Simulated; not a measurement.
## Relaxation of CsCl

The calculation used an electronic-structure code, DFT PBEsol, scalar-relativistic, plane waves, PAW. (420 eV cutoff, 6×6×4 k-mesh, Gaussian smearing of 0.02 eV, no spin polarisation)

What was changed: uniaxial strain along a, with b, c and atoms relaxed: -2.0 %.

Command:

```bash
dft run input.yaml --threads 1 --pin off --max-ram 1331MiB --backend cpu --events-out ev --progress --plain --runs-dir out
```

Input:

```yaml
crystal:
  lattice:
    - [3.380107081, 3.380107081, 0.0]
    - [-3.4663343025, 3.4663343025, 0.0]
    - [0.0, 0.0, 6.932668605]
  atoms:
    - { symbol: Cs, position: [0.0, 0.0, 0.0] }
    - { symbol: Cs, position: [0.5, 0.5, 0.5] }
    - { symbol: Cl, position: [0.5, 0.5, 0.0] }
    - { symbol: Cl, position: [0.0, 0.0, 0.5] }
basis:
  ecutwfc: 420
kpoints:
  mp_grid: { grid: [6, 6, 4] }
hamiltonian:
  xc: pbesol
scf:
  occupations: { method: gaussian, width: 0.02 }
output:
  forces: true
  stress: true
  eigenvalues: true
relax:
  adjacent_minimum: "off"
  f_tol: 0.008
  max_steps: 40
  cell: { stress_tol: 0.015, fix: [a, angles] }
```

F is the free energy. Steps run on the plane waves of an earlier cell, but the last one, and at times one on the way, on a freshly chosen basis, so a repeated geometry can differ a little in energy. The held parts of the cell keep their stress, so P needn't end at zero.

Steps:

```json
{"step": "1", "F − F(1) (eV)": "0.0000", "largest force component (eV/Å)": "0.000", "V (Å³/atom)": "40.614", "P (GPa)": "0.15"}
{"step": "2", "F − F(1) (eV)": "-0.0006", "largest force component (eV/Å)": "0.000", "V (Å³/atom)": "40.691", "P (GPa)": "0.12"}
{"step": "3", "F − F(1) (eV)": "-0.0010", "largest force component (eV/Å)": "0.000", "V (Å³/atom)": "40.769", "P (GPa)": "0.08"}
{"step": "4", "F − F(1) (eV)": "-0.0010", "largest force component (eV/Å)": "0.000", "V (Å³/atom)": "40.769", "P (GPa)": "0.08"}
```

Relaxed structure:

```xyz
4
Lattice="3.3801 3.3801 0.0000 -3.4945 3.4945 0.0000 0.0000 0.0000 6.9030" Properties=species:S:1:pos:R:3 pbc="T T T"
Cs    0.0000    0.0000    0.0000
Cs   -0.0572    3.4373    3.4515
Cl   -0.0572    3.4373    0.0000
Cl    0.0000    0.0000    3.4515
```

It takes space group Immm (No. 71, orthorhombic). The conventional cell has a = 4.780 Å, b = 4.942 Å, c = 6.903 Å, α = 90.00°, β = 90.00°, γ = 90.00°. Cs (site symmetry mmm) is surrounded by 6 Cl at 3.44 to 3.45 Å. Cl (site symmetry mmm) has 6 Cs at 3.44 to 3.45 Å as nearest neighbours.

The run converged. The run took about 20 core-seconds.